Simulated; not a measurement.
Structure: BiSb (R3m) from a database of computed structures, at its r2SCAN+rVV10 minimum. The symmetry is R3m (No. 160, trigonal); a = 4.436 Å, c = 11.763 Å in the conventional setting, 33.41 Å³ an atom. Sb has 3 Bi at 2.99 Å; Bi has 3 Sb at 2.99 Å.

3 runs of the program on this cell differ in the functional (and in the settings that go with it). Levels are in eV from each run's valence top; v1 is the last filled band, c1 the first empty one.

Run A, mean stress -1.9 GPa (compression positive):

| point | v4 | v3 | v2 | v1 | c1 | c2 |
| --- | --- | --- | --- | --- | --- | --- |
| Γ | -6.27 | -1.73 | -1.40 | -1.40 | 2.18 | 2.78 |
| T | -9.04 | -0.89 | -0.89 | -0.81 | 0.57 | 0.57 |
| H₂ | -9.00 | -4.36 | -4.22 | -0.64 | 0.82 | 4.74 |

Run B, mean stress 0.0 GPa (compression positive):

| point | v4 | v3 | v2 | v1 | c1 | c2 |
| --- | --- | --- | --- | --- | --- | --- |
| Γ | -6.59 | -2.05 | -1.68 | -1.68 | 2.53 | 3.23 |
| T | -10.00 | -1.14 | -1.14 | -0.68 | 0.73 | 0.73 |
| H₂ | -9.93 | -5.00 | -4.83 | -0.82 | 1.09 | 5.24 |

Run C, mean stress +0.9 GPa (compression positive):

| point | v4 | v3 | v2 | v1 | c1 | c2 |
| --- | --- | --- | --- | --- | --- | --- |
| Γ | -6.22 | -1.91 | -1.59 | -1.59 | 2.29 | 2.91 |
| T | -9.35 | -1.05 | -1.05 | -0.64 | 0.57 | 0.57 |
| H₂ | -9.30 | -4.62 | -4.47 | -0.76 | 0.96 | 5.04 |

Q: Match the runs to LDA, r2SCAN, HSE06.

A: A is LDA, B is HSE06, C is r2SCAN. In order of the gap: LDA none (overlap 0.08), r2SCAN 0.04, HSE06 0.06 eV.

The values are computed, spin-unpolarised, and not measurements.

Spin-orbit coupling is left out; in compounds of Pb, Bi, Tl or Hg it can lower a gap by up to about 1 eV, split its edges or invert the bands.

The program warns that its thresholds are loose for a hybrid's stress.

Where bands overlap, v1 and c1 are numbered by the electron count and aren't everywhere filled or empty.

Gaps or overlaps of about a tenth of an eV are at the limit of these meshes: between the points read a gap can be smaller or closed.

Timing: 6 timed runs behind this (inputs of 2 atoms) took 6.3 s to 3.4 min of wall time each (median 14 s), on 2 threads of Arm Neoverse V1. For example: LDA single point, 6.3 s; r2SCAN single point, 15 s; r2SCAN+rVV10 relaxation, 52 s; HSE06 single point, 3.4 min. Launch command: `dft run input.yaml --threads 2 --pin off --max-ram 2211MiB --backend cpu --events-out ev --progress --plain --runs-dir out`. The times give a sense of scale, and aren't a controlled comparison. The hosts were shared with other jobs. The program was a development build.
